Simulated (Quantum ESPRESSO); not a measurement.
Here is a Quantum ESPRESSO 7.5 calculation.

pw.in

```
&CONTROL
  calculation = 'scf'
  prefix = 'pwscf'
  outdir = './tmp'
  pseudo_dir = './pseudo'
  tprnfor = .true.
  tstress = .true.
  disk_io = 'low'
/
&SYSTEM
  ibrav = 0
  celldm(1) = 8
  nat = 4
  ntyp = 2
  ecutwfc = 45
  ecutrho = 360
  nbnd = 24
  occupations = 'smearing'
  smearing = 'fd'
  degauss = 0.00367493
/
&ELECTRONS
  conv_thr = 8d-10
  electron_maxstep = 120
  mixing_beta = 0.5
/
ATOMIC_SPECIES
La   138.9055 la_lda_v1.uspp.F.UPF
N     14.0070 n_lda_v1.2.uspp.F.UPF
CELL_PARAMETERS alat
  1.0531644475940   0.0000000000000   0.0000000000000
  0.0000000000000   1.0531644475940   0.0000000000000
  0.0000000000000   0.0000000000000   0.8872521630302
ATOMIC_POSITIONS crystal
La     0.0000000000    0.5000000000    0.7385100000
La     0.5000000000    0.0000000000    0.2614900000
N      0.0000000000    0.0000000000    0.0000000000
N      0.5000000000    0.5000000000    0.0000000000
K_POINTS automatic
4 4 4 1 1 1
```

Contents of gamma.in:

```
&CONTROL
  calculation = 'bands'
  prefix = 'pwscf'
  outdir = './tmp'
  pseudo_dir = './pseudo'
  disk_io = 'low'
  verbosity = 'high'
/
&SYSTEM
  ibrav = 0
  celldm(1) = 8
  nat = 4
  ntyp = 2
  ecutwfc = 45
  ecutrho = 360
  nbnd = 24
  occupations = 'smearing'
  smearing = 'fd'
  degauss = 0.00367493
/
&ELECTRONS
  conv_thr = 1d-08
  electron_maxstep = 120
  mixing_beta = 0.5
  diago_full_acc = .true.
  startingwfc = 'random'
/
ATOMIC_SPECIES
La   138.9055 la_lda_v1.uspp.F.UPF
N     14.0070 n_lda_v1.2.uspp.F.UPF
CELL_PARAMETERS alat
  1.0531644475940   0.0000000000000   0.0000000000000
  0.0000000000000   1.0531644475940   0.0000000000000
  0.0000000000000   0.0000000000000   0.8872521630302
ATOMIC_POSITIONS crystal
La     0.0000000000    0.5000000000    0.7385100000
La     0.5000000000    0.0000000000    0.2614900000
N      0.0000000000    0.0000000000    0.0000000000
N      0.5000000000    0.5000000000    0.0000000000
K_POINTS crystal
1
0.0 0.0 0.0 1
```

File scf2.in:

```
&CONTROL
  calculation = 'scf'
  prefix = 'pwscf'
  outdir = './tmp'
  pseudo_dir = './pseudo'
  tprnfor = .true.
  tstress = .true.
  disk_io = 'low'
/
&SYSTEM
  ibrav = 0
  celldm(1) = 8
  nat = 4
  ntyp = 2
  ecutwfc = 45
  ecutrho = 360
  nbnd = 24
  occupations = 'fixed'
/
&ELECTRONS
  conv_thr = 1d-13
  electron_maxstep = 120
  mixing_beta = 0.5
  startingpot = 'file'
/
ATOMIC_SPECIES
La   138.9055 la_lda_v1.uspp.F.UPF
N     14.0070 n_lda_v1.2.uspp.F.UPF
CELL_PARAMETERS alat
  1.0531644475940   0.0000000000000   0.0000000000000
  0.0000000000000   1.0531644475940   0.0000000000000
  0.0000000000000   0.0000000000000   0.8872521630302
ATOMIC_POSITIONS crystal
La     0.0000000000    0.5000000000    0.7385100000
La     0.5000000000    0.0000000000    0.2614900000
N      0.0000000000    0.0000000000    0.0000000000
N      0.5000000000    0.5000000000    0.0000000000
K_POINTS automatic
4 4 4 1 1 1
```

File ph.in:

```
dielectric of LaN
&INPUTPH
  prefix = 'pwscf'
  outdir = './tmp'
  tr2_ph = 1d-18
  fildyn = 'dyn'
  niter_ph = 90
  alpha_mix(1) = 0.7
  epsil = .true.
  trans = .false.
  zeu = .true.
/
0.0000000000 0.0000000000 0.0000000000
```

Potentials or basis: GBRV 1.5 LDA.

Command:

```sh
$ OMP_NUM_THREADS=1 pw.x -in pw.in > pw.out
$ OMP_NUM_THREADS=1 pw.x -in gamma.in > gamma.out
$ OMP_NUM_THREADS=1 pw.x -in scf2.in > scf2.out
$ OMP_NUM_THREADS=1 ph.x -in ph.in > ph.out
```

Task: Estimate the electronic dielectric tensor (diagonal).

Result: 11.05, 11.05, 7.46.

Task: What does it give for the Born charges (mean of the diagonal)?

Result: La +4.02; N -4.07 e.

Task: Predict the largest force.

Result: 0.234 eV/Å.

Forces in eV/Å, atoms in the order of the input:
```
La   0.000  0.000  0.234
La   0.000  0.000 -0.234
N    0.000  0.000  0.000
N    0.000  0.000  0.000
```

Caveat: the mesh is thin for the dielectric tensor, Born charges and intensities, which usually come out too large; the cell is more than 3 GPa from zero pressure, which shifts response properties; the Born charges break their sum rule by 0.10 e, a sign of too thin a mesh. The run has no spin-orbit coupling, so splittings on La are missing.

Cost: the Quantum ESPRESSO run behind this (4 atoms in its input) took 8.7 min of wall time on one thread of Intel Xeon at 2.5 GHz (Skylake/Cascade Lake). The host was shared with other jobs.
